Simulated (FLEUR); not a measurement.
The system is SiC (Moissanite 3C).

```
CELL_PARAMETERS angstrom
0.00000 2.17900 2.17900
2.17900 0.00000 2.17900
2.17900 2.17900 0.00000
ATOMIC_POSITIONS crystal
Si 0.00000 0.00000 0.00000
C 0.75000 0.75000 0.75000
```

Base run:

* Program: FLEUR MaX-R8.1 (later development tree)
* Functional: LDA
* Potentials or basis: all-electron
* Basis: FLAPW
* Kmax: 5.54 1/bohr
* k mesh: 10 × 10 × 10
* Occupations: fermi-dirac, width 0.05 eV
* Spin: no spin polarisation

Its results: band gap on the k mesh 1.32 eV, indirect (least direct gap 4.51 eV).

Task: The run is repeated on the same cell with these changes: functional from LDA to SCAN. What comes out?

Result: Band gap on the k mesh 1.70 eV, indirect (least direct gap 5.04 eV).

SCAN gives the wider gap, since meta-GGAs in the generalised Kohn-Sham scheme recover part of the derivative discontinuity.

Caveats: the meta-GGA is that of a development version, with a GGA for the radial functions and cores and without core tails (some runs).

Wall-clock times with 2 atoms in the input: LDA band structure, 76 s; SCAN band structure, 1.7 min. They ran on one thread of Arm Neoverse V1. The times give a sense of scale, and aren't a controlled comparison. The hosts were shared with other jobs, which can slow a run.
